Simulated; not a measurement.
Runs of the program on BiO. Symmetry: R3m, No. 160, trigonal system. Conventional cell: a = 4.000 Å, b = 4.000 Å, c = 9.367 Å, α = 90.00°, β = 90.00°, γ = 120.00°. Bi (site symmetry 3m) is surrounded by 4 O at 2.41 to 2.44 Å. Around O (site symmetry 3m) lie 4 Bi at 2.41 to 2.44 Å. The cell comes from a database or a generator and needn't be the stable form of this composition.

| task | level | points for each segment of the path | gap on the mesh (eV) | pressure (GPa) | V0 of scaled cells (Å³/atom) | B0 (GPa) | largest force (eV/Å) |
| --- | --- | --- | --- | --- | --- | --- | --- |
| equation of state | HSE06 | - | - | - | 20.96 | 89 | - |
| single point | PBE0 | - | none | (b) | - | - | (a) |
| equation of state | PBE0 | - | - | - | 20.94 | 91 | - |
| band structure | HSE06 | 4 | none | -2.7 | - | - | (c) |

Alike in all rows: potentials or basis built-in PAW; no spin polarisation; cell as given; k mesh 6 × 6 × 6; cutoff (eV) 420; smearing fermi-dirac 0.05 eV.

Task: Estimate the missing entries.

Result: (a) 0.07; (b) -2.8; (c) 0.05.

Caveats: spin-orbit coupling is left out, which moves the levels of the heavy elements; the cell was scaled at fixed shape and fractional positions, which overstates the stiffness of a crystal with free parameters, most of all of layers and chains (some runs); the PAW data sets were made with another functional, which shifts forces and pressure a little (some runs); an odd number of electrons without spin polarisation forces a metal (some runs); a magnetic or distorted state may lie lower (some runs); the PAW data sets come from PBE, with cores solved anew for the run's functional, which leaves a small shift of forces and pressure (some runs); the thresholds are loose for stress (some runs).

A k mesh can miss the band edges, and the runs leave out spin-orbit coupling on Bi.

A gap of «none» marks a metal or a gap under the smearing width.

Wall times with 2 atoms in the input: PBE0 single point, 32 s on one NVIDIA H100 GPU, with 2 threads; HSE06 band structure, 84 s on one NVIDIA H100 GPU, with 2 threads; HSE06 equation of state, 2.7 min on 2 threads; PBE0 equation of state, 4.4 min on 2 threads. They ran on 2 threads of AMD EPYC 7R13 (Zen 3), plus one NVIDIA H100 GPU for 2 of the runs. Each time covers all that its run computed. The hosts were shared, and the program was a development build.
